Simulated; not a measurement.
Crystal: Co.

```xyz
2
Lattice="2.4720 0.0000 0.0000 -1.2360 2.1408 0.0000 0.0000 0.0000 4.0211" Properties=species:S:1:pos:R:3 pbc="T T T"
Co    1.2360    0.7136    3.0159
Co    0.0000    1.4272    1.0053
```

Base run:

- Program: an electronic-structure code
- Functional: PBEsol
- Potentials or basis: built-in PAW
- Cutoff: 420 eV (not typed: the program's choice for these potentials)
- k mesh: 10 × 10 × 6
- Occupations: fermi-dirac, width 0.05 eV
- Spin: collinear spin, ferromagnetic start
- Starting moments: [2.5, 2.5] μB
- Fixed moment: 5 μB

Its results: pressure 18.9 GPa; site moments Co +2.41 μB.

Problem. After a change of settings the same cell gave: pressure 110.5 GPa; site moments Co +3.52 μB. Which change was it?
A. fixed moment from 5 μB to 8 μB; moments at the start from [2.5, 2.5] to [4.0, 4.0]
B. fixed moment from 5 μB to 3 μB; moments at the start from [2.5, 2.5] to [1.5, 1.5]
C. fixed moment from 5 μB to 6 μB; moments at the start from [2.5, 2.5] to [3.0, 3.0]
D. fixed moment from 5 μB to 4 μB; moments at the start from [2.5, 2.5] to [2.0, 2.0]

Solution. A.

Caveats: the total moment is fixed, so each spin has its own Fermi level; the PAW data sets come from PBE, with cores solved anew for the run's functional, which leaves a small shift of forces and pressure; the thresholds are loose for stress; the pressure on the cell as given is tens of GPa (some runs).

Timing: 7 timed runs behind this (PBEsol single point; inputs of 2 atoms) took 1.9 to 2.4 s of wall time each (median 2.1 s), on 2 threads of Arm Neoverse V2. Launch command: `dft run input.yaml --threads 2 --pin off --max-ram 5632MiB --backend cpu --events-out ev --progress --plain --runs-dir out`. The hosts were shared, and the program was a development build.
